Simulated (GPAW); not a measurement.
# NdSb (Fm-3m) in GPAW: convergence with plane-wave cutoff (eV)

Aim: find how far plane-wave cutoff (eV) must go before the results for NdSb settle, at PBE. This setting moves, with any that are tied to it; all else stays.

Program: GPAW 26.7.0. These are calculated values, not measurements. Logs are shortened: lines on timing, memory, paths and dates and some standing lists are left out, and cuts for length are marked. The log counts tension as positive stress, the text compression.

## Step 1: The crystal as given

Symmetry: Fm-3m, No. 225, cubic system. Conventional cell: a = 6.338 Å, b = 6.338 Å, c = 6.338 Å, α = 90.00°, β = 90.00°, γ = 90.00°. Nd (site symmetry m-3m) has 6 Sb at 3.17 Å as nearest neighbours. Around Sb (site symmetry m-3m) lie 6 Nd at 3.17 Å.

## Step 2: With plane-wave cutoff (eV) 300

Contents of run.py:

```python
from ase.dft.bandgap import bandgap
from ase.io import read, write
from ase.units import GPa
from gpaw import GPAW, PW

atoms = read('POSCAR')
atoms.set_initial_magnetic_moments([3.0, 0.0])

calc = GPAW(mode=PW(300),
            xc='PBE',
            kpts={'size': (6, 6, 6), 'gamma': True},
            occupations={'name': 'fermi-dirac', 'width': 0.05},
            nbands=29,
            convergence={'density': 1e-05, 'energy': 1e-05},
            maxiter=100,
            txt='gpaw.txt')
atoms.calc = calc
energy = atoms.get_potential_energy()
forces = atoms.get_forces()
stress = atoms.get_stress()
calc.write('gs.gpw')
write('result.traj', atoms)
print(f'Energy: {energy:.6f} eV')
print('Forces (eV/A):')
print(forces.round(4))
print('Stress (GPa):', (stress / GPa).round(3))
print('Moments:', calc.get_magnetic_moments().round(3))
print('Fermi level:', round(calc.get_fermi_level(), 4), 'eV')
print(f'Gap: {bandgap(calc)[0]:.4f} eV, direct: {bandgap(calc, direct=True)[0]:.4f} eV')
```

Contents of POSCAR:

```
NdSb
1.0
    0.0000000000      3.1690000000      3.1690000000
    3.1690000000      0.0000000000      3.1690000000
    3.1690000000      3.1690000000      0.0000000000
Nd Sb
1 1
Direct
    0.0000000000      0.0000000000      0.0000000000
    0.5000000000      0.5000000000      0.5000000000
```

Potentials or basis: GPAW PAW data sets (gpaw-data 1.2.1), pw.

Started as:

```bash
OMP_NUM_THREADS=1 python run.py
```

Run time: 40 s. Hardware: 1 thread of Intel Xeon Platinum 8175M at 2.50GHz (Skylake/Cascade Lake), shared host; peak memory 0.17 GiB.

Results:

| Quantity | Value |
| --- | --- |
| Free energy | -11.2527 eV |
| Pressure | -1.9 GPa |
| Band gap on the k mesh | none (metal or under the smearing width) |
| Net moment | 3.12 μB per cell |
| Site moments | Nd +3.08; Sb -0.09 μB |

## Step 3: With plane-wave cutoff (eV) 350

run.py, as its differences from that of step 2:

```diff
@@ -8,3 +8,3 @@
 
-calc = GPAW(mode=PW(300),
+calc = GPAW(mode=PW(350),
             xc='PBE',
```

POSCAR is that of step 2.

Potentials or basis: GPAW PAW data sets (gpaw-data 1.2.1), pw.

Started as:

```bash
OMP_NUM_THREADS=1 python run.py
```

It took 36 s on 1 thread of Intel Xeon Platinum 8175M at 2.50GHz (Skylake/Cascade Lake), shared host; peak memory 0.18 GiB.

Results:

| Property | Result |
| --- | --- |
| Free energy | -11.5852 eV |
| Pressure | -1.8 GPa |
| Band gap on the k mesh | none (metal or under the smearing width) |
| Net moment | 3.12 μB per cell |
| Site moments | Nd +3.08; Sb -0.09 μB |

## Step 4: With plane-wave cutoff (eV) 400

run.py, as its differences from that of step 3:

```diff
@@ -8,3 +8,3 @@
 
-calc = GPAW(mode=PW(350),
+calc = GPAW(mode=PW(400),
             xc='PBE',
```

POSCAR is that of step 3.

Started as:

```bash
OMP_NUM_THREADS=1 python run.py
```

Wall time 58 s (1 thread of Intel Xeon Platinum 8175M at 2.50GHz (Skylake/Cascade Lake), shared host); peak memory 0.19 GiB.

What came out:

| Property | Result |
| --- | --- |
| Free energy | -11.8225 eV |
| Pressure | -0.7 GPa |
| Band gap on the k mesh | none (metal or under the smearing width) |
| Net moment | 3.12 μB per cell |
| Site moments | Nd +3.09; Sb -0.09 μB |

## Step 5: With plane-wave cutoff (eV) 500

run.py, as its differences from that of step 4:

```diff
@@ -8,3 +8,3 @@
 
-calc = GPAW(mode=PW(400),
+calc = GPAW(mode=PW(500),
             xc='PBE',
```

POSCAR is that of step 4.

Started as:

```bash
OMP_NUM_THREADS=1 python run.py
```

Wall time 71 s (1 thread of Intel Xeon Platinum 8175M at 2.50GHz (Skylake/Cascade Lake), shared host); peak memory 0.21 GiB.

What came out:

- Free energy: -12.0041 eV
- Pressure: 1.3 GPa
- Band gap on the k mesh: none (metal or under the smearing width)
- Net moment: 3.12 μB per cell
- Site moments: Nd +3.10; Sb -0.09 μB

## Step 6: With plane-wave cutoff (eV) 600

run.py, as its differences from that of step 5:

```diff
@@ -8,3 +8,3 @@
 
-calc = GPAW(mode=PW(500),
+calc = GPAW(mode=PW(600),
             xc='PBE',
```

POSCAR is that of step 5.

Potentials or basis: GPAW PAW data sets (gpaw-data 1.2.1), pw.

Started as:

```bash
OMP_NUM_THREADS=1 python run.py
```

It took 1.7 min on 1 thread of Intel Xeon Platinum 8175M at 2.50GHz (Skylake/Cascade Lake), shared host; peak memory 0.23 GiB.

Results (log left out):

```
Free energy            : -12.0213 eV
Pressure               : 1.7 GPa
Band gap on the k mesh : none (metal or under the smearing width)
Net moment             : 3.12 μB per cell
Site moments           : Nd +3.10; Sb -0.09 μB
```

## Step 7: With plane-wave cutoff (eV) 700

run.py, as its differences from that of step 6:

```diff
@@ -8,3 +8,3 @@
 
-calc = GPAW(mode=PW(600),
+calc = GPAW(mode=PW(700),
             xc='PBE',
```

POSCAR is that of step 6.

Started as:

```bash
OMP_NUM_THREADS=1 python run.py
```

Wall time 89 s (1 thread of Intel Xeon Platinum 8175M at 2.50GHz (Skylake/Cascade Lake), shared host); peak memory 0.25 GiB.

The run converged. Its results:

```yaml
Free_energy: -12.0294 eV
Pressure: 1.7 GPa
Band_gap_on_the_k_mesh: none (metal or under the smearing width)
Net_moment: 3.12 μB per cell
Site_moments: Nd +3.10; Sb -0.09 μB
```

## Step 8: With plane-wave cutoff (eV) 800

run.py, as its differences from that of step 7:

```diff
@@ -8,3 +8,3 @@
 
-calc = GPAW(mode=PW(700),
+calc = GPAW(mode=PW(800),
             xc='PBE',
```

POSCAR is that of step 7.

Started as:

```bash
OMP_NUM_THREADS=1 python run.py
```

Run time: 1.7 min. Hardware: 1 thread of Intel Xeon Platinum 8175M at 2.50GHz (Skylake/Cascade Lake), shared host; peak memory 0.28 GiB.

Results (log left out):

- Free energy: -12.0347 eV
- Pressure: 1.7 GPa
- Band gap on the k mesh: none (metal or under the smearing width)
- Net moment: 3.12 μB per cell
- Site moments: Nd +3.10; Sb -0.09 μB

## Step 9: With plane-wave cutoff (eV) 1000

run.py, as its differences from that of step 8:

```diff
@@ -8,3 +8,3 @@
 
-calc = GPAW(mode=PW(800),
+calc = GPAW(mode=PW(1000),
             xc='PBE',
```

POSCAR is that of step 8.

Potentials or basis: GPAW PAW data sets (gpaw-data 1.2.1), pw.

Started as:

```bash
OMP_NUM_THREADS=1 python run.py
```

Wall time 3.2 min (1 thread of Intel Xeon Platinum 8175M at 2.50GHz (Skylake/Cascade Lake), shared host); peak memory 0.35 GiB.

Results (log left out):

- Free energy: -12.0364 eV
- Pressure: 1.7 GPa
- Band gap on the k mesh: none (metal or under the smearing width)
- Net moment: 3.12 μB per cell
- Site moments: Nd +3.10; Sb -0.09 μB

## Step 10: With plane-wave cutoff (eV) 1200

run.py, as its differences from that of step 9:

```diff
@@ -8,3 +8,3 @@
 
-calc = GPAW(mode=PW(1000),
+calc = GPAW(mode=PW(1200),
             xc='PBE',
```

POSCAR is that of step 9.

Potentials or basis: GPAW PAW data sets (gpaw-data 1.2.1), pw.

Started as:

```bash
OMP_NUM_THREADS=1 python run.py
```

gpaw.txt:

```text
__  _  _
 | _ |_)|_||  |
 |__||  | ||/\| - 26.7.0

Input parameters:
  mode=PW(ecut=1200.0),
  convergence={'density': 1e-05, 'energy': 1e-05},
  kpts=MonkhorstPack(size=(6, 6, 6), gamma=True),
  maxiter=100,
  nbands=29,
  occupations=Occupations(name='fermi-dirac', width=0.05),
  xc=XC(name='PBE')

Diagonalizing LCAO Hamiltonian
Converting LCAO to pw mode

                 Sb

       Nd

Atoms  # Å, Bohr magnetons
|   | symbol |        x |        y |        z |    initial magnetic moments |
|---|--------|----------|----------|----------|-----------------------------|
| 0 |     Nd | 0.000000 | 0.000000 | 0.000000 | ( 0.0000,  0.0000,  3.0000) |
| 1 |     Sb | 3.169000 | 3.169000 | 3.169000 | ( 0.0000,  0.0000,  0.0000) |

Unit cell  # Å
| periodic |        x |        y |        z |  lengths |    angles |
|----------|----------|----------|----------|----------|-----------|
|      yes | 0.000000 | 3.169000 | 3.169000 | 4.481643 | 60.000000 |
|      yes | 3.169000 | 0.000000 | 3.169000 | 4.481643 | 60.000000 |
|      yes | 3.169000 | 3.169000 | 0.000000 | 4.481643 | 60.000000 |

Number of symmetries: 48
[... 51 lines left out ...]

BZ-sampling:
  Number of BZ points: 216
  Number of IBZ points: 16

  Monkhorst-Pack size: [6, 6, 6]
  Monkhorst-Pack shift: [0.08333333333333333, 0.08333333333333333, 0.08333333333333333]

K-points  # in reciprocal-cell coordinates
|     |                                coordinates |     weight |
|-----|--------------------------------------------|------------|
|   0 | (  0.00000000,   0.00000000,   0.00000000) | 0.00462963 |
|   1 | (  0.16666667,   0.16666667,   0.00000000) | 0.02777778 |
|   2 | (  0.16666667,   0.16666667,   0.16666667) | 0.03703704 |
|   3 | (  0.33333333,   0.16666667,   0.16666667) | 0.05555556 |
|   4 | (  0.33333333,   0.33333333,  -0.33333333) | 0.05555556 |
|   5 | (  0.33333333,   0.33333333,   0.00000000) | 0.02777778 |
|   6 | (  0.33333333,   0.33333333,   0.16666667) | 0.11111111 |
|   7 | (  0.33333333,   0.33333333,   0.33333333) | 0.03703704 |
|   8 | (  0.50000000,   0.33333333,  -0.33333333) | 0.11111111 |
[... 121 lines left out ...]
|iter:   4| |  -11.893163 | -2.80 | -1.25 |  +2.8747|
|iter:   5| |  -11.951089 | -2.48 | -1.36 |  +3.0070|
|iter:   6| |  -11.954048 | -2.75 | -1.45 |  +3.1424|
|iter:   7| |  -11.945526 | -3.41 | -1.95 |  +3.1430|
|iter:   8| |  -11.945382 | -4.70 | -2.25 |  +3.1300|
|iter:   9| |  -11.945537c| -4.96 | -2.62 |  +3.1229|
|iter:  10| |  -11.945662c| -5.69 | -3.21 |  +3.1214|
|iter:  11| |  -11.945667c| -6.26 | -3.66 |  +3.1214|
|iter:  12| |  -11.945704c| -6.82 | -3.93 |  +3.1215|
|iter:  13| |  -11.945706c| -8.10c| -4.41 |  +3.1215|
|iter:  14| |  -11.945708c| -7.68c| -4.79 |  +3.1215|
|iter:  15| |  -11.945708c| -8.84c| -5.28c|  +3.1215|

Converged in 15 steps
Energy contributions relative to reference atoms: (reference = -438162.452774)

Energy contributions:
  Kinetic:         -39.553834
  Coulomb:          31.516755
  Zero:              1.888714
  External:          0.000000
  Xc:               -5.705018
  Entropy:          -0.184651
  Spinorbit:         0.000000
  ----------------------------
  Free energy:     -12.038033
  Extrapolated:    -11.945708

dipole moment: (-38.817272, -38.817272, -38.817272)  # |e|*Ang

Total magnetic moment: (0.000000, 0.000000, 3.121506)

Local magnetic moments
|        x |        y |         z |
|----------|----------|-----------|
| 0.000000 | 0.000000 |  3.099921 |  # Nd   0
| 0.000000 | 0.000000 | -0.087076 |  # Sb   1

Fermi level: 7.455
Eigenvalues  # (at kpt = [0.000, 0.000, 0.000])
| band index |      eig [eV] | occ [0-1] |      eig [eV] | occ [0-1] |
|------------|---------------|-----------|---------------|-----------|
|          0 |       -29.681 |     1.000 |       -28.164 |     1.000 |
|        ... |               |           |               |           |
|          4 |       -20.141 |     1.000 |       -20.164 |     1.000 |
|          5 |       -20.141 |     1.000 |       -20.164 |     1.000 |
|          6 |       -10.735 |     1.000 |        -9.604 |     1.000 |
|          7 |       -10.735 |     1.000 |        -9.604 |     1.000 |
|          8 |       -10.735 |     1.000 |        -9.604 |     1.000 |
|          9 |        -1.586 |     1.000 |        -1.636 |     1.000 |
[... 8 lines left out ...]
|         18 |         9.027 |     0.000 |         9.737 |     0.000 |
|         19 |         9.027 |     0.000 |         9.737 |     0.000 |
|        ... |               |           |               |           |
|         28 |        20.664 |     0.000 |        21.004 |     0.000 |

No gap
No difference between direct/indirect transitions

Forces  # eV/Ang
|       x |        y |       z |
|---------|----------|---------|
| 0.00000 |  0.00000 | 0.00000 |  # Nd   0
| 0.00000 | -0.00000 | 0.00000 |  # Sb   1

Stress tensor  # eV/Ang^3
|         x |         y |         z |
|-----------|-----------|-----------|
| -0.011001 | -0.000000 |  0.000000 |
| -0.000000 | -0.011001 |  0.000000 |
|  0.000000 |  0.000000 | -0.011001 |

# Writing to gs.gpw (mode='')
```

stdout:

```text
Energy: -11.945708 eV
Forces (eV/A):
[[ 0.  0.  0.]
 [ 0. -0.  0.]]
Stress (GPa): [-1.763 -1.763 -1.763  0.     0.    -0.   ]
Moments: [ 3.1   -0.087]
Fermi level: 7.4545 eV
Gap: 0.0000 eV, direct: 0.0000 eV
```

Run time: 2.7 min. Hardware: 1 thread of Intel Xeon Platinum 8175M at 2.50GHz (Skylake/Cascade Lake), shared host; peak memory 0.39 GiB.

Results:

- Free energy: -12.0380 eV
- Pressure: 1.8 GPa
- Band gap on the k mesh: none (metal or under the smearing width)
- Net moment: 3.12 μB per cell
- Site moments: Nd +3.10; Sb -0.09 μB

## Step 11: Summary

| plane-wave cutoff (eV) | energy less the tightest run, at zero smearing (meV/atom) | pressure (GPa) | largest site moment (μB) | SCF cycles | CPU time (s) | peak memory (GiB) |
| --- | --- | --- | --- | --- | --- | --- |
| 300 | 392.44 | -1.95 | 3.08 | 15 | 40 | 0.17 |
| 350 | 226.11 | -1.75 | 3.08 | 15 | 36 | 0.18 |
| 400 | 107.78 | -0.72 | 3.09 | 15 | 58 | 0.19 |
| 500 | 16.93 | 1.30 | 3.10 | 15 | 71 | 0.21 |
| 600 | 8.36 | 1.69 | 3.10 | 15 | 100 | 0.23 |
| 700 | 4.32 | 1.65 | 3.10 | 15 | 89 | 0.25 |
| 800 | 1.65 | 1.74 | 3.10 | 15 | 100 | 0.28 |
| 1000 | 0.81 | 1.74 | 3.10 | 15 | 190 | 0.35 |
| 1200 | 0.00 | 1.76 | 3.10 | 15 | 160 | 0.39 |

Against the tightest run, the energy stays within 1 meV/atom from 1000 on; the pressure stays within 0.1 GPa from 800 on; the largest site moment stays within 0.02 μB from 350 on. The tightest run that finished is the yardstick and may itself not be fully converged.

Caveats: one-centre terms of the f shell are cut off; the magnetic or orbital state may not be the lowest; spin-orbit coupling is left out, which moves the levels of the heavy elements; without U or exact exchange the f levels are misplaced, which can close gaps and shift moments and volumes.
